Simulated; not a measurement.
Relaxing gold (fcc)

Computed with an electronic-structure code, DFT, RPBE, plane waves (420 eV) with PAW, scalar-relativistic. (PAW data from PBE, frozen cores regenerated.)

k-point mesh 13×13×13, Fermi-Dirac smearing 0.1 eV, no spin polarisation. Cell and atoms relax.

Starting structure:

```
Au
1.0
     0.00000    2.03912    2.03912
     2.03912    0.00000    2.03912
     2.03912    2.03912    0.00000
Au
1
Direct
  0.00000 0.00000 0.00000
```

Q: The pressure at the start is 13.5 GPa. By how much does the volume change?

A: From 16.96 to 18.49 Å³ per atom, 9.1 %. The final cell has a = 4.198 Å.

Q: How much energy does the relaxation gain?

A: 58.3 meV per atom.

Run time: a run of the RPBE relaxation behind this took 3.3 s (wall time) on 4 threads (processor not recorded). The program was a development build.
